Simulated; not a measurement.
CrN:

```xyz
2
Lattice="0.0000 2.1999 2.1999 2.1999 0.0000 2.1999 2.1999 2.1999 0.0000" Properties=species:S:1:pos:R:3 pbc="T T T"
Cr    3.2998    3.2998    3.2998
N     0.0000    0.0000    0.0000
```

The cell comes from a database or a generator and needn't be the stable form of this composition.

* Program: an electronic-structure code
* Task: relaxation of cell and atoms
* Functional: PBEsol
* Potentials or basis: built-in PAW
* Cutoff: 420 eV (not typed: the program's choice for these potentials)
* k mesh: 10 × 10 × 10
* Occupations: fermi-dirac, width 0.05 eV
* Spin: collinear spin, ferromagnetic start
* Starting moments: [3.0, 0.0] μB

At the start: volume 10.65 Å³/atom.

Question: Where does the relaxation end?

Answer: It ends after 7 steps and the volume is 10.14 Å³/atom (-4.8 %); space group F-43m (No. 216, to 0.05 Å); moment 1.69 μB per cell.

Step by step:
```csv
step,energy change (eV),largest force (eV/Å),volume (Å³)
1,0.0000,0.0000,21.29
2,-0.0247,0.0000,20.77
3,-0.0329,0.0000,20.32
4,-0.0329,0.0000,20.30
5,-0.0304,0.0000,20.30
6,-0.0305,0.0000,20.28
7,-0.0304,0.0000,20.28
```

Final structure:
```
Cr N
1.0
     0.00000    2.16434    2.16434
     2.16434    0.00000    2.16434
     2.16434    2.16434    0.00000
Cr N
1 1
Direct
  0.75000 0.75000 0.75000
  0.00000 0.00000 0.00000
```

Caveat: the plane-wave basis is chosen anew once the cell has moved, so the energies of steps on either side of that aren't comparable; the pressure holds a Pulay correction of +0.5 GPa for the finite cutoff; a cell with one magnetic atom can't hold antiferromagnetic order, which such compounds often take; the PAW data sets come from PBE, with cores solved anew for the run's functional, which leaves a small shift of forces and pressure.

Timing: the PBEsol cell relaxation behind this (2 atoms in its input) took 18 s of wall time on 2 threads of Intel Xeon Platinum 8375C (Ice Lake), with a peak memory of 0.38 GiB. Command: `dft run input.yaml --threads 2 --pin off --max-ram 5632MiB --backend cpu --events-out ev --progress --plain --runs-dir out`. The host was shared with other jobs. The program was a development build.
